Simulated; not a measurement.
## MgRh: pressure against volume

MgRh, Pm-3m, a = 3.083 Å. The structure is a COD entry; whether it is the stable form wasn't checked. The program: PBEsol, PAW, 420 eV, Γ-centred 14×14×14 mesh on 2 atoms, Gaussian smearing 0.10 eV; no spin polarisation. Symmetry fixes shape and atoms, so the cell is only scaled; pressure is positive in compression.

| V (Å³/atom) | P (GPa) |
| --- | --- |
| 12.889 | ? |
| 13.329 | 14.84 |
| 13.768 | 9.05 |
| 14.207 | 4.15 |
| 14.647 | -0.01 |
| 15.086 | -3.53 |
| 15.526 | -6.52 |
| 16.112 | -9.81 |

Task: Take V0 = 14.647 Å³/atom, count pressures from its P0 = -0.01 GPa, fit the third-order Birch–Murnaghan form to the other rows, and predict the missing pressure.

Result: With the Eulerian strain f = ½[(V0/V)^(2/3) − 1] and y = (P − P0)/[3f(1 + 2f)^(5/2)], the form is the line y = B0 + 1.5 B0 (B0′ − 4) f. Rows (f, y): 0.03244, 130.4; 0.02106, 129.3; 0.01027, 128.3; -0.00975, 126.4; -0.01905, 125.5; -0.03079, 124.4. Means f = 0.0006967, y = 127.38; Σ(Δf)² = 0.003004, ΣΔfΔy = 0.2850; the slope is their ratio. y = 127.3 + 94.85 f GPa, so B0 = 127.3 GPa and B0′ = 4 + 2 × (94.85)/(3 × 127.3) = 4.50. At V = 12.889, f = 0.04449, y = 131.52 and P = 21.71 GPa. The run gave 21.69 GPa, so the fit is 0.02 GPa too high, a small miss on the scale of the series.

Wall-clock times with 2 atoms in the input, where recorded: PBEsol single point (7 runs), 3.2 to 4.5 s each; PBEsol cell relaxation, 16 s. They ran on one thread of Arm Neoverse V1. Each time covers all that its run computed. The hosts were shared, and the program was a development build.
